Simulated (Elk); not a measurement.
## How settings move the results for Na

```xyz
2
Lattice="3.6888 0.0000 0.0000 -1.8444 3.1946 0.0000 0.0000 0.0000 6.2692" Properties=species:S:1:pos:R:3 pbc="T T T"
Na    0.0000    2.1297    1.5673
Na    1.8444    1.0649    4.7019
```

Atoms are numbered in the order listed.

Structure from Materials Project entry mp-10172 (possibly hypothetical), not relaxed further.

Sphere radii of the base run: Na 2.20 bohr.

All numbers below come from DFT, PBE, all-electron APW+lo, Dirac cores, scalar-relativistic bands (Elk 11.2.3 with local patches).

Sampling and basis: a Γ-centred 10×10×6 k mesh, Fermi–Dirac smearing of 0.0816 eV, R·Kmax = 8 on the mean sphere radius, lmax = 10, no spin polarisation; Elk's stock basis has no local orbital for empty d or f shells, so empty levels can lie too high; no run of a second program bears this one out, and levels, gaps and moments can depend on Elk's basis and start. One setting is then changed at a time.

| k mesh | free energy less the base's (meV/atom) | Na1 1s below the Fermi level (eV) | charge in the sphere of Na1 (e) | loops | basis size at Γ |
| --- | --- | --- | --- | --- | --- |
| 10×10×6 (base) | 0.0 | 1029.84 | 10.044 | 14 | 401 |
| 2×2×2 | ? | 1030.36 | 10.037 | 14 | 401 |
| 5×5×3 | ? | 1030.00 | 10.044 | 14 | 401 |
| 14×14×8 | 0.0 | 1029.86 | 10.043 | 14 | 401 |

Task: Give the missing entry: row "5×5×3", column "free energy less the base's (meV/atom)".

Result: -30.3.

Task: Give the missing entry: row "2×2×2", column "free energy less the base's (meV/atom)".

Result: 507.

Cost: 4 timed runs behind this (inputs of 2 atoms) took 12 to 59 s of wall time each, on one thread (processor not recorded).
